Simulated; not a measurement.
LaS under changes of volume

One of the cells (25.077 Å³/atom); the others are scaled copies at fixed shape and fractional positions:

```
La S
1.0
     0.00000    2.92700    2.92700
     2.92700    0.00000    2.92700
     2.92700    2.92700    0.00000
La S
1 1
Direct
  0.00000 0.00000 0.00000
  0.50000 0.50000 0.50000
```

```yaml
Program: an electronic-structure code
Functional: r2SCAN
Potentials_or_basis: built-in PAW
Cutoff: "500 eV (not typed: the program's choice for these potentials)"
k_mesh: 8 × 8 × 8
Occupations: fermi-dirac, width 0.05 eV
Spin: no spin polarisation
```

```tsv
volume (Å³/atom)	energy over the lowest point (meV/atom)	pressure (GPa)
23.572	45.77	8.0
24.074	?	?
24.575	10.15	3.5
25.077	2.22	1.6
25.578	0.00	-0.1
26.080	2.90	-1.7
26.581	10.41	-3.1
```

**Question.** What does the run at 24.074 Å³/atom give?

**Answer.** Energy over the lowest point 24.42 meV/atom; pressure 5.7 GPa.

Worked out: A Birch-Murnaghan fit of order 3 (a polynomial in V^(-2/3)) to the other rows has its minimum at 25.54 Å³/atom with B0 = V·E''(V) = 84 GPa and B' = 4.4. It gives 24.41 meV/atom at 24.074 Å³/atom, against the run's 24.42, and -dE/dV = 5.6 GPa, against 5.7.

Energies are extrapolated to zero smearing.

Caveats: the magnetic or orbital state may not be the lowest; the PAW data sets come from PBE, with cores solved anew for the run's functional, which leaves a small shift of forces and pressure.

Run times: 7 timed runs behind this (r2SCAN single point; inputs of 2 atoms) needed 2.3 to 3.9 s of wall time each (median 2.9 s), on 2 threads of AMD EPYC 7R13 (Zen 3). Launch command: `dft run input.yaml --threads 2 --pin off --max-ram 5632MiB --backend cpu --events-out ev --progress --plain --runs-dir out`. The hosts were shared, so the times are rough. The program was a development build.
